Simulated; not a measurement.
Runs of the program on TaC. It takes space group Fm-3m (No. 225, cubic). Conventional cell: a = 4.446 Å, b = 4.446 Å, c = 4.446 Å, α = 90.00°, β = 90.00°, γ = 90.00°. Ta (site symmetry m-3m) is surrounded by 6 C at 2.22 Å. C (site symmetry m-3m) has 6 Ta at 2.22 Å as nearest neighbours.

| task | level | cell | k mesh | cutoff (eV) | pressure (GPa) |
| --- | --- | --- | --- | --- | --- |
| relaxation of cell and atoms | BLYP+D3(BJ) | relaxed | 10 × 10 × 10 | - | 0.0 |
| band structure | revPBE | as given | 10 × 10 × 10 | 330 | 9.7 |
| elastic constants | LDA | as given | 7 × 7 × 7 | 354 | -7.7 |
| band structure | LDA | as given | 10 × 10 × 10 | 330 | (a) |

Alike in all rows: potentials or basis all-electron LAPW, scalar-relativistic; no spin polarisation; smearing fermi-dirac 0.05 eV; basis error allowed 0.001 eV/atom.

Problem. Estimate the missing entries.

Solution. (a) -7.8.

Caveats: the k mesh is thin for a metal, which can move the energy by tens of meV per atom (some runs); a metal's response needs a denser mesh (some runs); the cell is more than 3 GPa from zero pressure, which shifts response properties (some runs); elastic constants of metals need much finer meshes, so these are rough (some runs).

Runs at the PBE level aren't shown here.

Wall time of the runs with 2 atoms in the input: LDA band structure, 16 s; revPBE band structure, 16 s; BLYP+D3(BJ) cell relaxation, 24 s; LDA elastic-constant run, 47 s. They ran on one thread of Arm Neoverse V1. This isn't a like-for-like benchmark. The hosts were shared, so the times are rough. The program was a development build.
